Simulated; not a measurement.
Sr2RuO4: converged, but where?

Sr2RuO4 is taken as an experimental structure (space group I4/mmm), 7 atoms in the cell. Source: COD entry 1526905, which need not be the ambient phase.

These are results of an electronic-structure code, DFT, PBE+U, PAW, plane waves, scalar-relativistic, not measurements.

```yaml
crystal:
  lattice:
    - [-1.94335, 1.94335, 6.37365]
    - [1.94335, -1.94335, 6.37365]
    - [1.94335, 1.94335, -6.37365]
  atoms:
    - { symbol: O, position: [0.0, 0.5, 0.5] }
    - { symbol: O, position: [0.5, 0.0, 0.5] }
    - { symbol: Sr, position: [0.3538, 0.3538, 0.0] }
    - { symbol: Sr, position: [0.6462, 0.6462, 0.0] }
    - { symbol: Ru, position: [0.0, 0.0, 0.0], spin: 2.0 }
    - { symbol: O, position: [0.1625, 0.1625, 0.0] }
    - { symbol: O, position: [0.8375, 0.8375, 0.0] }
  symmetry: { detect: false, time_reversal: true }
magnetization:
  spin_polarized: true
hamiltonian:
  xc: pbe
  pseudopotentials: { kind: paw }
  hubbard:
    sites:
      - { site: 4, l: d, u_eff: 1.1, starting_ns: [{ spin: up, occupation_matrix: s4up }, { spin: down, occupation_matrix: s4down }] }
    occupation_matrices:
      s4up:
        matrix:
          - [0.319786, -0.395587, -0.122394, -0.098843, -0.19048]
          - [-0.395587, 0.76994, -0.07118, -0.057484, -0.110776]
          - [-0.122394, -0.07118, 0.977976, -0.017785, -0.034274]
          - [-0.098843, -0.057484, -0.017785, 0.985636, -0.027679]
          - [-0.19048, -0.110776, -0.034274, -0.027679, 0.946659]
      s4down:
        matrix:
          - [0.599969, 0.26513, 0.20311, 0.159452, -0.320987]
          - [0.26513, 0.140467, 0.006605, 0.193272, -0.114207]
          - [0.20311, 0.006605, 0.36546, -0.38423, -0.207287]
          - [0.159452, 0.193272, -0.38423, 0.689592, 0.060352]
          - [-0.320987, -0.114207, -0.207287, 0.060352, 0.204513]
basis:
  ecutwfc: 420
kpoints:
  mp_grid: { grid: [5, 5, 7] }
scf:
  occupations: { method: fermi_dirac, width: 0.1 }
  lower_state_search: "off"
  max_iter: 200
output:
  forces: true
  stress: true
```

It took 52 s on 2 threads of x86-64 server CPU, on a shared host, peak memory 0.86 GiB.

The end of the output:

```
SCF converged after 18 iterations
Magnetization: 1.7125 μB (30.8563 up, 29.1437 down)
Absolute magnetization: 1.7467 μB (∫|ρ↑−ρ↓|, with the PAW one-centre terms)
Spin contamination: 0.0051 ħ² per cell (⟨S²⟩ above its minimum at these occupations)
Per-site moments (μB) at R_I (Å): [(0.1755, 0.8016), (0.1755, 0.8016), (0.0030, 1.0059), (0.0030, 1.0059), (0.8899, 0.8016), (0.0342, 0.8544), (0.0342, 0.8544)]
Free energy (F): -15240.643999 eV
Harris-Foulkes:  -15240.643999 eV  (|F-HF|=6.46e-9)
Internal energy: -15240.559989 eV  (E = F + TS)
E sigma→0 (E₀):  -15240.601994 eV
Entropy (-TS):   -0.084011 eV (-12.002 meV/atom)
Fermi energy:    11.182097 eV
--- Specified on-site occupations, and those of the state reported ---
  electrons in the specified blocks: 6.0000 specified, 6.3871 found
  site 4 (l=d) ↑: largest change of an orbital's occupation 0.6744; electrons 4.0000 specified, 3.7483 found; spectral distance 0.6817
  site 4 (l=d) ↓: largest change of an orbital's occupation 0.6110; electrons 2.0000 specified, 2.6388 found; spectral distance 0.9642
--- Forces (eV/Å), atoms counted from 1 ---
  atom   1  O     -0.00000000     0.00000000     0.00000006
  atom   2  O     -0.00000000     0.00000000     0.00000005
  atom   3  Sr    -0.00008760    -0.00008606    -0.07967556
  atom   4  Sr     0.00008759     0.00008606     0.07967694
  atom   5  Ru     0.00000000    -0.00000001     0.00000137
  atom   6  O      0.00018938     0.00018838    -0.00099877
  atom   7  O     -0.00018938    -0.00018837     0.00099845
--- Stress (GPa, compression-positive) ---
        2.870303      -0.005571       0.002560
       -0.005571       2.870277       0.002555
        0.002557       0.002554       1.507752
  P = ⅓ Tr σ = 2.4161 GPa (24.161 kbar)
```

The mesh is too coarse to rank close states of a metal with certainty: differences of some tens of meV/atom may change, at times in sign. The mesh has less symmetry than the lattice, which lowers the symmetry of the run.

A static U favours moments and orbital order; the result depends on U and need not be the measured state. With one magnetic atom in the cell its copies can only be parallel; orders in a larger cell may lie lower.

Site moments are taken inside atomic spheres and don't add up to the total.

Eigenvalues of the Hubbard occupation matrices: Ru5 up 0.40 0.45 0.95 0.97 0.97, down 0.39 0.42 0.57 0.63 0.63.

Question: Has the SCF ended in the lowest solution? If not, by how much is it too high?

Answer: As far as the runs go, yes: it is the lowest of 2 states reached by 13 converged runs, and the next lies 6.1 meV/atom higher (non-magnetic (no spin polarisation), no gap on the k-mesh). The typed fillings weren't kept. That doesn't prove a ground state. Only collinear orders within this cell were tried; the true ground state may need a larger cell.
